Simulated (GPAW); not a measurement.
Crystal: LiCl.

```
Cl Li
1.0
     0.00000    2.56477    2.56477
     2.56477    0.00000    2.56477
     2.56477    2.56477    0.00000
Cl Li
1 1
Cartesian
  2.5648 2.5648 2.5648
  0.0000 0.0000 0.0000
```

| Property | Result |
| --- | --- |
| Program | GPAW 26.7.0 |
| Task | relaxation of cell and atoms |
| Functional | PBEsol |
| Dispersion | D3(BJ) |
| Potentials or basis | PAW data sets generated in the run's folder for this functional |
| Cutoff | 800 eV |
| Basis | pw |
| k mesh | 9 × 9 × 9 |
| Occupations | fermi-dirac, width 0.05 eV |
| Spin | no spin polarisation |

At the start: pressure -2.9 GPa; volume 16.87 Å³/atom.

How do energy, volume and symmetry change on relaxing?

Over 3 steps the energy falls by 13.8 meV/atom and the volume is 15.28 Å³/atom (-9.4 %); space group Fm-3m (No. 225, to 0.05 Å).

Step by step:
```
step  energy change (eV)  largest force (eV/Å)  pressure (GPa)  volume (Å³)
   1              0.0000                0.0000           -2.92        33.74
   2             -0.0039                0.0000           -2.75        33.52
   3             -0.0276                0.0000            0.39        30.56
```

Final structure:
```
Cl Li
1.0
     0.00000    2.48136    2.48136
     2.48136    0.00000    2.48136
     2.48136    2.48136    0.00000
Cl Li
1 1
Direct
  0.50000 0.50000 0.50000
  0.00000 0.00000 0.00000
```

Caveat: the real-space grid changes only in steps as the cell moves.

Time and hardware: the PBEsol+D3(BJ) cell relaxation behind this (2 atoms in its input) took 29 s on one thread of Arm Neoverse V2. The host was shared, so the time is rough.
